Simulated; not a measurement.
# ZrRh: a single-point run

Aim: a sound single-point run of ZrRh. The structure is shown as the input types it.

Method: DFT, PBE, all-electron LAPW, scalar-relativistic.

## Step 1: The starting structure

It takes space group P4/mmm (No. 123, tetragonal). Conventional cell: a = 3.247 Å, b = 3.247 Å, c = 3.394 Å, α = 90.00°, β = 90.00°, γ = 90.00°. Zr (site symmetry 4/mmm) has 8 Rh at 2.85 Å and 6 Zr at 3.25 to 3.39 Å as nearest neighbours. Around Rh (site symmetry 4/mmm) lie 8 Zr at 2.85 Å and 6 Rh at 3.25 to 3.39 Å.

As a file:

```cif
data_structure
_symmetry_space_group_name_H-M 'P4/mmm'
_symmetry_Int_Tables_number 123
_cell_length_a 3.2467
_cell_length_b 3.2467
_cell_length_c 3.3939
_cell_angle_alpha 90.000
_cell_angle_beta 90.000
_cell_angle_gamma 90.000
_cell_volume 35.77
loop_
_atom_site_label
_atom_site_type_symbol
_atom_site_symmetry_multiplicity
_atom_site_Wyckoff_symbol
_atom_site_fract_x
_atom_site_fract_y
_atom_site_fract_z
_atom_site_occupancy
Zr1 Zr 1 d 0.50000 0.50000 0.50000 1
Rh1 Rh 1 a 0.00000 0.00000 0.00000 1
```

## Step 2: Input and run

input.yaml reads:

```yaml
crystal:
  lattice:
    - [3.2466599717, 0.0, 0.0]
    - [0.0, 3.2466599717, 0.0]
    - [0.0, 0.0, 3.39385]
  atoms:
    - { symbol: Zr, position: [0.5, 0.5, 0.5] }
    - { symbol: Rh, position: [0.0, 0.0, 0.0] }
kpoints:
  mp_grid: { grid: [11, 11, 11] }
scf:
  occupations: { method: fermi_dirac, width: 0.05 }
  convergence: { dr2_threshold: 1.0e-16 }
  max_iter: 60
hamiltonian:
  xc: pbe
  pseudopotentials: { kind: all_electron, lapw: { basis_error: 0.001 } }
output:
  forces: true
  stress: true
  eigenvalues: true
```

Command:

```bash
$ dft run input.yaml --threads 1 --pin off --max-ram 2048MiB --backend cpu --events-out ev --progress --plain --runs-dir out
```

The program printed, shortened:

```text
LAPW: plane waves up to 7.722 Å⁻¹, error target 1.0e-3 eV per atom; small_component_spin mean_spin; Zr in spheres of 1.386 Å, 28 of its electrons in bands, Dirac shells []; Rh in spheres of 1.469 Å, 27 of its electrons in bands, Dirac shells []
[...]
Pseudopotentials: kind: all_electron
Pseudopotential: Zr, LAPW, valence charge 28, Koelling and Harmon's equation, gaussian nucleus
Pseudopotential: Rh, LAPW, valence charge 27, Koelling and Harmon's equation, gaussian nucleus
Functional definition: PBE
[...]
Crystal: 2 atoms, lattice volume = 35.774 Å³
Basis set: ecut = 227.16444458088014 eV, 261 PW (Γ), exchange–correlation at level 2
Bands: 33, of which v1, the nominal top of the filled ones, is band 28 counted from 1 (27 counted from 0)
Symmetry: 16 space group operations
Space group: P4/mmm (ITA 123), of the structure as read, at distance tolerance 3.3e-5 Å
k-points: 126 of 1331
[...]
SCF iter   1: F=—  HF=-228116.573717 eV  |F-HF|=—  |Δ(HF+E_count)|=         —  Δρ=3.14e-2  dr2=3.15e-1  ethr=5.72e-4  ⟨swp⟩=2.5  Hψ=25991  notcnv=0
[...]
the basis was enlarged: its passes take 193.0 KiB over the memory plan, 1 of 1 planned eigensolver slots
[...]
SCF iter  21: F=-228115.925799 eV  HF=-228115.925799 eV  |F-HF|=5.82e-11  |Δ(HF+E_count)|=  1.16e-10  Δρ=1.17e-8  dr2=9.03e-17  ethr=6.49e-12 (applied; sched 1.00e-12)  ⟨swp⟩=2.0  Hψ=12356  notcnv=0
[...]
SCF converged after 21 iterations
Free energy (F): -228115.925799 eV
[...]
E sigma→0 (E₀):  -228115.916314 eV
Entropy (-TS):   -0.018970 eV (-9.485 meV/atom)
Fermi energy:    20.056150 eV
[...]
--- Forces (eV/Å), atoms counted from 1 ---
  atom   1  Zr    -0.00000000    -0.00000000     0.00000000
  atom   2  Rh    -0.00000000     0.00000000     0.00000000
[...]
--- Stress (GPa, compression-positive) ---
        0.439739       0.000000       0.000000
        0.000000       0.439739       0.000000
        0.000000       0.000000      -1.218902
  P = ⅓ Tr σ = -0.1131 GPa (-1.131 kbar)
--- Band table (eV; the first three rows and the last of 126) ---
[...]
```

It took 63 s on 1 thread of Arm Neoverse V1, shared host; peak memory 0.55 GiB.

## Step 3: A second look at the input

This run ends as converged. Convergence says nothing about whether the input makes sense.

Look at the input: scf.convergence.dr2_threshold is 1.0e-16. What could go wrong: threshold needlessly tight. Once met, so tight a threshold does no harm; it costs cycles.

To check: delete scf.convergence.dr2_threshold (the default then holds).

## Step 4: Second run, to compare

Besides the cure, the input differs in scf.max_iter.

Changes to input.yaml since step 2:

```diff
@@ -12,4 +12,2 @@
   occupations: { method: fermi_dirac, width: 0.05 }
-  convergence: { dr2_threshold: 1.0e-16 }
-  max_iter: 60
 hamiltonian:
```

Command:

```bash
$ dft run input.yaml --threads 1 --pin off --max-ram 2048MiB --backend cpu --events-out ev --progress --plain --runs-dir out
```

Excerpt of the output:

```text
[...]
Basis set: ecut = 227.16444458088014 eV, 261 PW (Γ), exchange–correlation at level 2
[...]
k-points: 126 of 1331
[...]
SCF iter   1: F=—  HF=-228116.573717 eV  |F-HF|=—  |Δ(HF+E_count)|=         —  Δρ=3.14e-2  dr2=3.15e-1  ethr=5.72e-4  ⟨swp⟩=2.5  Hψ=25991  notcnv=0
preconditioner: auto → Kerker (q_TF=auto, 2.931 Å⁻¹)  [metal: Δε(μ)=0.048 eV  Ē_g=5.808 eV  σ=0.050 eV  W_gap=0.23  n_scr=18 (ndim 8)  ℏωp=22.4 eV  f_vac=0.000  D(μ)=2.57/eV (n_scr^D=26)]
SCF iter   2: F=—  HF=-228117.685606 eV  |F-HF|=—  |Δ(HF+E_count)|=    1.11e0  Δρ=6.75e-2  dr2=3.36e0  ethr=5.72e-4  ⟨swp⟩=3.0  Hψ=13102  notcnv=0  recentre
[...]
SCF iter  11: F=—  HF=-228115.925799 eV  |F-HF|=—  |Δ(HF+E_count)|=   4.46e-8  Δρ=1.32e-5  dr2=9.17e-8  ethr=4.04e-10  ⟨swp⟩=2.0  Hψ=12478  notcnv=0
SCF iter  12: F=-228115.925799 eV  HF=-228115.925799 eV  |F-HF|=7.54e-9  |Δ(HF+E_count)|=   1.44e-8  Δρ=4.76e-6  dr2=8.29e-9  ethr=1.67e-10  ⟨swp⟩=2.0  Hψ=12478  notcnv=0
[...]
SCF converged after 12 iterations
Free energy (F): -228115.925799 eV
[...]
E sigma→0 (E₀):  -228115.916314 eV
[...]
Fermi energy:    20.056122 eV
[...]
  P = ⅓ Tr σ = -0.1130 GPa (-1.130 kbar)
[...]
```

Wall time 41 s (1 thread of Arm Neoverse V1, shared host); peak memory 0.53 GiB.

| run | ending | energy change | pressure (GPa) | gap (eV) | force (eV/Å) | cycles | time |
| --- | --- | --- | --- | --- | --- | --- | --- |
| first try | converged | 0.0 meV/atom | -0.1 | 0.00 | 0.00 | 21 | 63 s |
| second try | converged | 0 | -0.1 | 0.00 | 0.00 | 12 | 41 s |

## Step 5: Summary of results

| quantity | value |
| --- | --- |
| first try | converged, 21 SCF cycles |
| setting under test | dr2_threshold 1.0e-16 |
| second try | converged, 12 SCF cycles |
| total energy | -228115.9258 eV |
| pressure | -0.11 GPa |
| gap on the mesh | none (metal on this mesh) |
| largest force | 0.000 eV/Å |

What this shows: Both runs end at the same energy: the doubtful setting did not spoil the result here, but it cost 21 cycles against 12.
